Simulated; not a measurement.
# Polymorphs of ScAg

Theory: DFT PBE, scalar-relativistic, plane waves, PAW. All cells share a 420 eV cutoff and Γ-centred k meshes spaced at most 0.3 Å⁻¹ (0.19 for metals, 2π included).

Temperature and zero-point effects are left out. The comparison covers the computed candidates alone. For metals, differences of a few meV/atom aren't resolved. No run is spin-polarised.

```tsv
#	started from	space group	atoms	V (Å³/atom)	ΔE (meV/atom)	gap on mesh (eV)
1	database cell	Pm-3m (No. 221)	2	20.3	0	0.00
2	tungsten carbide type, changed	P-6m2 (No. 187)	2	21.4	236	0.00
3	wurtzite type, changed	P6_3/mmc (No. 194)	4	27.6	639	0.00
```

The lowest structure: Space group Pm-3m (No. 221), cubic, a = 3.437 Å. Around Sc lie 8 Ag at 2.98 Å and 6 Sc at 3.44 Å; Ag has 8 Sc at 2.98 Å and 6 Ag at 3.44 Å. Its energy against the elements is -0.29 eV/atom. The zero of energy is the lowest elemental structures computed at the same level; no fitted shifts are applied.

```cif
data_structure
_symmetry_space_group_name_H-M 'Pm-3m'
_symmetry_Int_Tables_number 221
_cell_length_a 3.4371
_cell_length_b 3.4371
_cell_length_c 3.4371
_cell_angle_alpha 90.000
_cell_angle_beta 90.000
_cell_angle_gamma 90.000
_cell_volume 40.60
loop_
_atom_site_label
_atom_site_type_symbol
_atom_site_symmetry_multiplicity
_atom_site_Wyckoff_symbol
_atom_site_fract_x
_atom_site_fract_y
_atom_site_fract_z
_atom_site_occupancy
Sc1 Sc 1 b 0.50000 0.50000 0.50000 1
Ag1 Ag 1 a 0.00000 0.00000 0.00000 1
```

The second: Space group P-6m2 (No. 187), hexagonal, a = 3.313 Å, c = 4.503 Å. Sc has 6 Ag at 2.95 Å and 6 Sc at 3.31 Å; Ag is coordinated by 6 Sc at 2.95 Å and 6 Ag at 3.31 Å.

Time and hardware: 8 of the runs behind this needed 4.6 s to 7.1 min of wall time each (median 21 s), on 1 to 4 threads of various Arm Neoverse and Intel Xeon processors (where recorded). Launch command of the longest: `dft run input.yaml --threads 1 --pin off --max-ram 2560MiB --backend cpu --events-out ev --progress --plain --runs-dir out`. Some hosts were shared, so the times are rough. The program was a development build.
